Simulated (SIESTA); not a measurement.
The system is SiO2.

```
Si O
1.0
     4.91656    0.00000    0.00000
    -2.45828    4.25786    0.00000
     0.00000    0.00000    5.43163
Si O
3 6
Cartesian
  2.3049 0.0000 3.6211
  1.3058 2.2618 0.0000
  -1.1524 1.9961 1.8105
  3.2409 0.6154 2.4561
  2.7632 2.4989 0.6455
  1.3708 1.1435 4.2666
  0.3049 1.7589 1.1650
  0.7826 3.6424 4.7861
  -1.0875 3.1144 2.9756
```

The cell comes from a database or a generator and needn't be the stable form of this composition.

Base run:

- Program: SIESTA 5.4.2
- Functional: LDA
- Potentials or basis: PseudoDojo 0.4 standard (LDA files)
- Basis: DZP (energy shift 0.003 Ry)
- Grid cutoff: 800 Ry
- Energy shift: 0.003 Ry
- k mesh: 6 × 6 × 5
- Occupations: fermi-dirac, width 0.05 eV
- Spin: no spin polarisation

Its results: band gap on the k mesh 5.88 eV, indirect (least direct gap 6.20 eV); pressure -0.8 GPa; largest force 0.245 eV/Å.

The run is repeated on the same cell with these changes: functional from LDA to PBEsol; potentials or basis from PseudoDojo 0.4 standard (LDA files) to PseudoDojo 0.4 standard (PBEsol files). What comes out?

Band gap on the k mesh 5.93 eV, indirect (least direct gap 6.25 eV); pressure 4.5 GPa; largest force 0.539 eV/Å.

Caveats: the basis of atomic orbitals isn't converged, which shifts pressures, moduli and gaps.

Not every run made on this cell is shown here.

Wall times with 9 atoms in the input: LDA band structure, 97 s; PBEsol band structure, 1.7 min. They ran on one thread of Arm Neoverse V2. Launch command: `siesta < SiO2.fdf > SiO2.out 2>&1`. The times give a sense of scale, and aren't a controlled comparison. The hosts were shared, so the times are rough.
